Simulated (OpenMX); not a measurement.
# Ru (P6_3/mmc) in OpenMX: notebook

Runs on Ru. Level: PBE. Tasks: single point.

Everything below comes from runs of OpenMX 3.8.5. Logs are shortened: lines on timing, memory, paths and dates and some standing lists are left out, and cuts for length are marked.

## Step 1: The structure

It takes space group P6_3/mmc (No. 194, hexagonal). The conventional cell has a = 2.706 Å, b = 2.706 Å, c = 4.282 Å, α = 90.00°, β = 90.00°, γ = 120.00°. Around Ru (site symmetry -6m2) lie 12 Ru at 2.65 to 2.71 Å.

## Step 2: Single point, PBE

Input file Ru.dat:

```
System.CurrrentDirectory             ./
System.Name                          Ru
DATA.PATH                            ./DFT_DATA13
level.of.stdout                      1
level.of.fileout                     1
Species.Number                       1
<Definition.of.Atomic.Species
  Ru  Ru7.0-s3p2d1           Ru_PBE13
Definition.of.Atomic.Species>

Atoms.Number                         2
Atoms.SpeciesAndCoordinates.Unit     FRAC
<Atoms.SpeciesAndCoordinates
    1  Ru    0.6666666667    0.3333333333    0.7500000000   7.000  7.000
    2  Ru    0.3333333333    0.6666666667    0.2500000000   7.000  7.000
Atoms.SpeciesAndCoordinates>

Atoms.UnitVectors.Unit               Ang
<Atoms.UnitVectors
     2.7058000000    0.0000000000    0.0000000000
    -1.3529000000    2.3432915376    0.0000000000
     0.0000000000    0.0000000000    4.2819000000
Atoms.UnitVectors>

scf.XcType                           GGA-PBE
scf.SpinPolarization                 off
scf.ElectronicTemperature            580.226
scf.energycutoff                     560.0
scf.maxIter                          100
scf.EigenvalueSolver                 band
scf.Kgrid                            9 9 5
scf.Mixing.Type                      rmm-diisk
scf.Init.Mixing.Weight               0.05
scf.Min.Mixing.Weight                0.001
scf.Max.Mixing.Weight                0.3
scf.Mixing.History                   25
scf.Mixing.StartPulay                8
scf.criterion                        1.0e-8
scf.stress.tensor                    on
MD.Type                              nomd
```

Potentials or basis: OpenMX 2013 PBE set, Ru7.0-s3p2d1, grid cutoff 560 Ry.

The run is started by

```bash
openmx Ru.dat -nt 1 > Ru.std
```

Ru.out:

```text
Required cutoff energy (Ryd) for 3D-grids = 560.0000
      Used cutoff energy (Ryd) for 3D-grids = 515.4059, 515.4059, 542.6647
  Num. of grids of a-, b-, and c-axes = 32, 32, 60

  Num.Grid1.    32
  Num.Grid2.    32
  Num.Grid3.    60

  Cell_Volume =    183.212476192105 (Bohr^3)
  GridVol     =      0.002981973896 (Bohr^3)
  Cell vectors (bohr) of the grid cell (gtv)
    gtv_a =  0.159788143122,  0.000000000000,  0.000000000000
    gtv_b = -0.079894071561,  0.138380591169,  0.000000000000
    gtv_c =  0.000000000000,  0.000000000000,  0.134860295175
    |gtv_a| =  0.159788143122
    |gtv_b| =  0.159788143124
    |gtv_c| =  0.134860295175

***********************************************************

***********************************************************
                  SCF history at MD= 1
***********************************************************

   SCF=   1  NormRD=  1.000000000000  Uele= -25.174265153315
   SCF=   2  NormRD=  1.684741488417  Uele= -25.279041964279
   SCF=   3  NormRD=  1.653723306654  Uele= -25.301100806335
   SCF=   4  NormRD=  0.948462640894  Uele= -25.800489816724
   SCF=   5  NormRD=  0.544817551303  Uele= -26.083579732872
   SCF=   6  NormRD=  0.315736010335  Uele= -26.242415868992
   SCF=   7  NormRD=  0.185955666978  Uele= -26.330866887208
   SCF=   8  NormRD=  0.112329467091  Uele= -26.379810587539
   SCF=   9  NormRD=  0.016057350276  Uele= -26.441453327814
   SCF=  10  NormRD=  0.000876311454  Uele= -26.440586477824
   SCF=  11  NormRD=  0.000189104121  Uele= -26.440980849857
   SCF=  12  NormRD=  0.000014456662  Uele= -26.441065708292
   SCF=  13  NormRD=  0.000002248686  Uele= -26.441069806827
   SCF=  14  NormRD=  0.000005017295  Uele= -26.441070335736
   SCF=  15  NormRD=  0.000000756278  Uele= -26.441070469681
   SCF=  16  NormRD=  0.000000217172  Uele= -26.441070738657
   SCF=  17  NormRD=  0.000000036530  Uele= -26.441070829782
   SCF=  18  NormRD=  0.000000010622  Uele= -26.441070842717
   SCF=  19  NormRD=  0.000000000418  Uele= -26.441070847896

***********************************************************
        Total energy (Hartree) at MD = 1
***********************************************************

  Uele.        -26.441070847896

  Ukin.         59.142778222263
  UH0.       -2761.215061240954
  UH1.           0.027315558639
  Una.         -56.831545731255
  Unl.          -4.427905491602
  Uxc0.        -11.843271296273
  Uxc1.        -11.843271296273
  Ucore.      2645.124783046578
  Uhub.          0.000000000000
  Ucs.           0.000000000000
  Uzs.           0.000000000000
  Uzo.           0.000000000000
  Uef.           0.000000000000
  UvdW           0.000000000000
  Utot.       -141.866178228877

  Note:

  Utot = Ukin+UH0+UH1+Una+Unl+Uxc0+Uxc1+Ucore+Uhub+Ucs+Uzs+Uzo+Uef+UvdW

  Uene:   band energy
  Ukin:   kinetic energy
  UH0:    electric part of screened Coulomb energy
  UH1:    difference electron-electron Coulomb energy
  Una:    neutral atom potential energy
  Unl:    non-local potential energy
  Uxc0:   exchange-correlation energy for alpha spin
  Uxc1:   exchange-correlation energy for beta spin
  Ucore:  core-core Coulomb energy
  Uhub:   LDA+U energy
  Ucs:    constraint energy for spin orientation
  Uzs:    Zeeman term for spin magnetic moment
  Uzo:    Zeeman term for orbital magnetic moment
  Uef:    electric energy by electric field
  UvdW:   semi-empirical vdW energy

  (see also PRB 72, 045121(2005) for the energy contributions)

  Chemical potential (Hartree)      -0.196258606278

***********************************************************
           Eigenvalues (Hartree) of SCF KS-eq.
***********************************************************

   Chemical Potential (Hatree) =  -0.19625860627822
   Number of States            =  27.99999999999995
   Eigenvalues
              Up-spin           Down-spin

   kloop=0
   k1=  -0.44444 k2=  -0.44445 k3=  -0.40000

    1   -1.79822791539400  -1.79822791539400
    2   -1.79591707241036  -1.79591707241036
    3   -1.77749276960130  -1.77749276960130
    4   -1.77396761052050  -1.77396761052050
    5   -1.77084046011328  -1.77084046011328
    6   -1.76793773157561  -1.76793773157561
    7   -0.42134977438571  -0.42134977438571
    8   -0.40262195927368  -0.40262195927368
    9   -0.37065071396537  -0.37065071396537
   10   -0.34846147686451  -0.34846147686451
   11   -0.28846589101129  -0.28846589101129
   12   -0.23212709579588  -0.23212709579588
   13   -0.21716240957414  -0.21716240957414
   14   -0.19494300368885  -0.19494300368885
   15   -0.15110565030948  -0.15110565030948
   16   -0.13801172077125  -0.13801172077125
   17   -0.04479376063165  -0.04479376063165
   18   -0.00542786386373  -0.00542786386373
   19    0.24532143039064   0.24532143039064
   20    0.25190126598720   0.25190126598720
   21    0.42928371474455   0.42928371474455
   22    0.57525687845930   0.57525687845930
   [... 6 higher levels ...]

   kloop=1
   k1=  -0.44444 k2=  -0.44445 k3=  -0.20000

    1   -1.79669643385656  -1.79669643385656
    2   -1.79102642532371  -1.79102642532371
    3   -1.78091252264418  -1.78091252264418
    4   -1.77607446510156  -1.77607446510156
    5   -1.77153366001450  -1.77153366001450
    6   -1.76822077182796  -1.76822077182796
    7   -0.42128586907077  -0.42128586907077
    8   -0.40855152392696  -0.40855152392696
    9   -0.35718326072141  -0.35718326072141
   10   -0.34210821794513  -0.34210821794513
   11   -0.31215299905131  -0.31215299905131
   12   -0.24947911691138  -0.24947911691138
   13   -0.22791370599903  -0.22791370599903
   14   -0.16665423004580  -0.16665423004580
   15   -0.14925066819041  -0.14925066819041
   16   -0.13784300085148  -0.13784300085148
   17   -0.04319375827249  -0.04319375827249
   18    0.03084533863336   0.03084533863336
   19    0.25897306742435   0.25897306742435
   20    0.26220216355607   0.26220216355607
   21    0.33290259807605   0.33290259807605
   22    0.58416651744516   0.58416651744516
   [... 6 higher levels ...]

   [... 200 further k-points ...]

   kloop=202
   k1=   0.00000 k2=  -0.00000 k3=   0.00000

    1   -1.80012922645834  -1.80012922645834
    2   -1.76773528314428  -1.76773528314428
    3   -1.76771999184226  -1.76771999184226
    4   -1.76309829871101  -1.76309829871101
    5   -1.76308320991095  -1.76308320991095
    6   -1.76082209726463  -1.76082209726463
    7   -0.49219965822679  -0.49219965822679
    8   -0.42801950307916  -0.42801950307916
    9   -0.29744874054591  -0.29744874054591
   10   -0.29705483325056  -0.29705483325056
   11   -0.28906968214070  -0.28906968214070
   12   -0.27158406997269  -0.27158406997269
   13   -0.27119966186429  -0.27119966186429
   14   -0.25072030623703  -0.25072030623703
   15   -0.25068846202294  -0.25068846202294
   16   -0.15743592661021  -0.15743592661021
   17   -0.15740262713768  -0.15740262713768
   18   -0.14942035360205  -0.14942035360205
   19    0.20815926518050   0.20815926518050
   20    0.81796897537607   0.81796897537607
   21    0.89817395615872   0.89817395615872
   22    0.89826616596713   0.89826616596713
   [... 6 higher levels ...]

***********************************************************
                   Mulliken populations
***********************************************************

  Total spin moment (muB)   0.000000000

                    Up spin      Down spin     Sum           Diff
      1   Ru      7.000000000  7.000000000  14.000000000   0.000000000
      2   Ru      7.000000000  7.000000000  14.000000000   0.000000000

 Sum of MulP: up   =    14.00000 down          =    14.00000
              total=    28.00000 ideal(neutral)=    28.00000

  Decomposed Mulliken populations

    1   Ru          Up spin      Down spin     Sum           Diff
            multiple
  s           0    0.244006581  0.244006581   0.488013162   0.000000000
   sum over m      0.244006581  0.244006581   0.488013162   0.000000000
  s           1    0.008338349  0.008338349   0.016676698   0.000000000
   sum over m      0.008338349  0.008338349   0.016676698   0.000000000
  s           2    0.002115986  0.002115986   0.004231972   0.000000000
   sum over m      0.002115986  0.002115986   0.004231972   0.000000000
   sum over m+mul  0.254460916  0.254460916   0.508921832   0.000000000
  px          0    0.997897731  0.997897731   1.995795462   0.000000000
  py          0    0.997898139  0.997898139   1.995796279   0.000000000
  pz          0    0.998045396  0.998045396   1.996090792   0.000000000
   sum over m      2.993841267  2.993841267   5.987682534   0.000000000
  px          1    0.102125644  0.102125644   0.204251289   0.000000000
  py          1    0.102279483  0.102279483   0.204558966   0.000000000
  pz          1    0.097670676  0.097670676   0.195341351   0.000000000
   sum over m      0.302075803  0.302075803   0.604151606   0.000000000
   sum over m+mul  3.295917070  3.295917070   6.591834140   0.000000000
  d3z^2-r^2   0    0.678468015  0.678468015   1.356936030   0.000000000
  dx^2-y^2    0    0.688765638  0.688765638   1.377531275   0.000000000
  dxy         0    0.689207561  0.689207561   1.378415123   0.000000000
  dxz         0    0.696622263  0.696622263   1.393244525   0.000000000
  dyz         0    0.696558538  0.696558538   1.393117075   0.000000000
   sum over m      3.449622014  3.449622014   6.899244028   0.000000000
   sum over m+mul  3.449622014  3.449622014   6.899244028   0.000000000

    2   Ru          Up spin      Down spin     Sum           Diff
            multiple
  s           0    0.244006581  0.244006581   0.488013162   0.000000000
   sum over m      0.244006581  0.244006581   0.488013162   0.000000000
  s           1    0.008338349  0.008338349   0.016676698   0.000000000
   sum over m      0.008338349  0.008338349   0.016676698   0.000000000
  s           2    0.002115986  0.002115986   0.004231972   0.000000000
   sum over m      0.002115986  0.002115986   0.004231972   0.000000000
   sum over m+mul  0.254460916  0.254460916   0.508921832   0.000000000
  px          0    0.997897731  0.997897731   1.995795462   0.000000000
  py          0    0.997898139  0.997898139   1.995796279   0.000000000
  pz          0    0.998045396  0.998045396   1.996090792   0.000000000
   sum over m      2.993841267  2.993841267   5.987682534   0.000000000
  px          1    0.102125644  0.102125644   0.204251289   0.000000000
  py          1    0.102279483  0.102279483   0.204558966   0.000000000
  pz          1    0.097670676  0.097670676   0.195341351   0.000000000
   sum over m      0.302075803  0.302075803   0.604151606   0.000000000
   sum over m+mul  3.295917070  3.295917070   6.591834140   0.000000000
  d3z^2-r^2   0    0.678468015  0.678468015   1.356936030   0.000000000
  dx^2-y^2    0    0.688765638  0.688765638   1.377531275   0.000000000
  dxy         0    0.689207561  0.689207561   1.378415123   0.000000000
  dxz         0    0.696622263  0.696622263   1.393244525   0.000000000
  dyz         0    0.696558538  0.696558538   1.393117075   0.000000000
   sum over m      3.449622014  3.449622014   6.899244028   0.000000000
   sum over m+mul  3.449622014  3.449622014   6.899244028   0.000000000

***********************************************************
       xyz-coordinates (Ang) and forces (Hartree/Bohr)
***********************************************************

<coordinates.forces
  2
    1    Ru     1.35290   0.78110   3.21142   0.000019720085  0.000242291255 -0.000000009472
    2    Ru    -0.00000   1.56219   1.07048  -0.000019720085 -0.000242291255  0.000000009472
coordinates.forces>

***********************************************************
       Fractional coordinates of the final structure
***********************************************************

     1     Ru     0.66666666670000   0.33333333330000   0.75000000000000
     2     Ru     0.33333333330000   0.66666666670000   0.25000000000000
```

It took 98 s on 1 thread of Arm Neoverse V1, shared host; peak memory 0.8 GiB.

What came out:

| Item | Value |
| --- | --- |
| Free energy | -3860.3889 eV |
| Pressure | 14.0 GPa |
| Largest force | 0.013 eV/Å |
| Band gap on the k mesh | none (metal or under the smearing width) |

Forces on the atoms (eV/Å):
```
Ru   0.001  0.012  0.000
Ru  -0.001 -0.012  0.000
```

Caveat: the basis of atomic orbitals isn't converged, which shifts pressures, moduli and gaps.

## Step 3: Single point, PBE (atom 1 moved by [0.0267, 0.0, 0.0423] A)

Ru.dat: that of step 2 with these lines changed.

```diff
@@ -4,3 +4,3 @@
 level.of.stdout                      1
-level.of.fileout                     1
+level.of.fileout                     0
 Species.Number                       1
@@ -13,3 +13,3 @@
 <Atoms.SpeciesAndCoordinates
-    1  Ru    0.6666666667    0.3333333333    0.7500000000   7.000  7.000
+    1  Ru    0.6765379894    0.3333333333    0.7598713227   7.000  7.000
     2  Ru    0.3333333333    0.6666666667    0.2500000000   7.000  7.000
@@ -38,3 +38,3 @@
 scf.criterion                        1.0e-8
-scf.stress.tensor                    on
 MD.Type                              nomd
+scf.fixed.grid                       0.000000000000 0.000000000000 0.000000000000
```

Potentials or basis: OpenMX 2013 PBE set, Ru7.0-s3p2d1, grid cutoff 560 Ry.

The run is started by

```bash
openmx Ru.dat -nt 1 > Ru.std
```

Wall time 89 s (1 thread of Arm Neoverse V1, shared host); peak memory 0.8 GiB.

Results (log left out):

* Free energy: -3860.3708 eV
* Largest force: 0.768 eV/Å
* Band gap on the k mesh: none (metal or under the smearing width)

Forces on the atoms (eV/Å):
```
Ru  -0.175  0.008 -0.747
Ru   0.179 -0.006  0.745
```

Levels at points of the mesh, in eV from the Fermi level:
```csv
k point,band 12,band 13,band 14,band 15,band 16,band 17
"(0.00, 0.00, 0.00)",-2.09,-2.04,-1.53,-1.38,0.97,1.16
```

Caveat: the basis of atomic orbitals isn't converged, which shifts pressures, moduli and gaps.
